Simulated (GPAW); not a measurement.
The system is TiBr2.

```xyz
3
Lattice="3.6290 0.0000 0.0000 -1.8145 3.1428 0.0000 0.0000 0.0000 6.4920" Properties=species:S:1:pos:R:3 pbc="T T T"
Br    1.8145    1.0476    4.8690
Br    0.0000    2.0952    1.6230
Ti    0.0000    0.0000    0.0000
```

| Quantity | Value |
| --- | --- |
| Program | GPAW 26.7.0 |
| Task | single point |
| Functional | PBE |
| Potentials or basis | GPAW PAW data sets (gpaw-data 1.2.1) |
| Cutoff | 600 eV |
| Basis | pw |
| k mesh | 8 × 8 × 4 |
| Occupations | fermi-dirac, width 0.05 eV |
| Spin | no spin polarisation |

On this cell: pressure -0.9 GPa; largest force 0.078 eV/Å; band gap on the k mesh none (metal or under the smearing width).

The same run follows on a disturbed copy (atoms moved at random, drawn with an rms of 0.05 Å):

```
CELL_PARAMETERS angstrom
3.62900 0.00000 0.00000
-1.81450 3.14281 0.00000
0.00000 0.00000 6.49200
ATOMIC_POSITIONS crystal
Br 0.68035 0.33702 0.74900
Br 0.32742 0.64775 0.25329
Ti 0.00309 0.99564 0.99782
```

Problem. What changes?

Solution. The energy (extrapolated to zero smearing) moves by +4.0 meV/atom; pressure -1.3 GPa; largest force 0.318 eV/Å; band gap on the k mesh none (metal or under the smearing width).

Forces on the atoms (eV/Å):
```
Br  -0.086 -0.102  0.061
Br   0.024  0.163 -0.272
Ti   0.063 -0.060  0.211
```

Stress tensor (GPa, compression positive):
```
-2.53 -0.18  0.36
-0.18 -1.72  0.88
 0.36  0.88  0.40
```

Caveats: the cell's inner coordinates are idealised or old, which leaves forces on the atoms; semilocal functionals often make such compounds metallic where correlation or magnetic order opens a gap, which also shifts bond lengths; this functional lacks dispersion, which binds the layers, so the pressure and a relaxed spacing across them are unreliable (some runs).

Run times: of two timed runs behind this (PBE single point; inputs of 3 atoms), the shorter took 33 s of wall time and the longer 2 min, on one thread of Arm Neoverse V2. The hosts were shared with other jobs, which can slow a run.
